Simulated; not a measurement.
# CuO (Tenorite) under changes of volume

One of the cells (10.135 Å³/atom); the others are scaled copies at fixed shape and fractional positions:

```
Cu O
1.0
     2.34185   -1.71130    0.00000
     2.34185    1.71130    0.00000
    -0.85003    0.00000    5.05787
Cu O
2 2
Direct
  0.50000 0.00000 0.50000
  0.00000 0.50000 0.00000
  0.41840 0.58160 0.75000
  0.58160 0.41840 0.25000
```

| Item | Value |
| --- | --- |
| Program | unnamed code |
| Functional | RPBE |
| Dispersion | D3(BJ) |
| Potentials or basis | built-in PAW |
| Cutoff | 420 eV (not typed: the program's choice for these potentials) |
| k mesh | 10 × 10 × 5 |
| Occupations | fermi-dirac, width 0.05 eV |
| Spin | no spin polarisation |

```tsv
volume (Å³/atom)	energy over the lowest point (meV/atom)	pressure (GPa)	largest force (eV/Å)
9.527	0.00	-0.7	0.080
9.730	3.62	-4.9	0.002
9.932	12.24	-8.6	0.070
10.135	25.24	-11.8	0.136
10.338	42.12	-14.7	0.197
10.540	?	?	?
10.743	85.73	-19.5	0.305
```

What does the run at 10.540 Å³/atom give?

Energy over the lowest point 62.42 meV/atom; pressure -17.3 GPa; largest force 0.253 eV/Å.

Worked out: A Birch-Murnaghan fit of order 3 (a polynomial in V^(-2/3)) to the other rows has its minimum at 9.49 Å³/atom, just outside them, with B0 = V·E''(V) = 212 GPa and B' = 4.8 at fixed shape and positions, which overstates the stiffness. It gives 62.37 meV/atom at 10.540 Å³/atom, against the run's 62.42, and -dE/dV = -17.3 GPa, against -17.3.

Energies are extrapolated to zero smearing.

Caveats: the run has no spin polarisation; pairwise dispersion overbinds metals, which lowers pressure and volume; the PAW data sets come from PBE, with cores solved anew for the run's functional, which leaves a small shift of forces and pressure.

Run times: 7 timed runs behind this (RPBE+D3(BJ) single point; inputs of 4 atoms) took 1.3 to 2.1 s of wall time each (median 1.5 s), on 2 threads of AMD EPYC 9R45 (Zen 5). Launch command: `dft run input.yaml --threads 2 --pin off --max-ram 5120MiB --backend cpu --events-out ev --progress --plain --runs-dir out`. The hosts were shared, so the times are rough. The program was a development build.
